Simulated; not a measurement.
**Generalised stacking fault in AlGa3N4**

Computed with DFT PBEsol, scalar-relativistic, plane waves, PAW. The runs took a 420 eV cutoff, a Γ-centred 6×6×3 mesh and Gaussian smearing (0.05 eV). No spin polarisation. Energies are free energies at this smearing, counted from the undisturbed cell; pressure is positive in compression.

Reference structure (relaxed at this level; it needn't be the usual structure):

```yaml
crystal:
  lattice:
    - [0.00000, -4.46763, 0.00000]
    - [0.00000, 0.00000, -4.46763]
    - [8.93526, 0.00000, 0.00000]
  atoms:
    - { symbol: Al, position: [0.00000, 0.00000, 0.81375] }
    - { symbol: Al, position: [0.00000, 0.00000, 0.31375] }
    - { symbol: Ga, position: [0.50000, 0.00000, 0.06375] }
    - { symbol: Ga, position: [0.50000, 0.00000, 0.56375] }
    - { symbol: Ga, position: [0.00000, 0.50000, 0.06375] }
    - { symbol: Ga, position: [0.00000, 0.50000, 0.56375] }
    - { symbol: Ga, position: [0.50000, 0.50000, 0.81375] }
    - { symbol: Ga, position: [0.50000, 0.50000, 0.31375] }
    - { symbol: N, position: [0.24497, 0.75503, 0.19127] }
    - { symbol: N, position: [0.24497, 0.75503, 0.69127] }
    - { symbol: N, position: [0.75503, 0.24497, 0.19127] }
    - { symbol: N, position: [0.75503, 0.24497, 0.69127] }
    - { symbol: N, position: [0.24497, 0.24497, 0.93623] }
    - { symbol: N, position: [0.24497, 0.24497, 0.43623] }
    - { symbol: N, position: [0.75503, 0.75503, 0.93623] }
    - { symbol: N, position: [0.75503, 0.75503, 0.43623] }
```

The cut lies on the cell's a–b face, a (1 0 0) plane (indices in the standard cell, whose axes needn't be the Cartesian ones shown) of area 19.96 Å², between layers 1.14 Å apart. Vector c is tilted by f times 1·a + 1·b (length 6.318 Å) with the atoms' Cartesian places fixed: one unrelaxed fault a cell.

Q: Over the sampled range (0.0000 to 0.5000), is the undisturbed cell the lowest point?

A: No: the energy is lower at f = 0.5000, -4 in γ (mJ/m²).

Q: Does the gap on the k-mesh survive along the scan?

A: It is 2.29 eV in the undisturbed cell and reads zero at f = 0.2500. Where the gap reads zero the k-mesh, chosen for the insulator, is on the coarse side.

The scan:

```tsv
f	γ (mJ/m²)
0.0000	0
0.0833	890
0.1667	3257
0.2500	4860
0.3333	3254
0.4167	886
0.5000	-4
```

Cost: 7 runs of about 5.8 core-minutes in all, on Arm Neoverse V1 (shared hosts).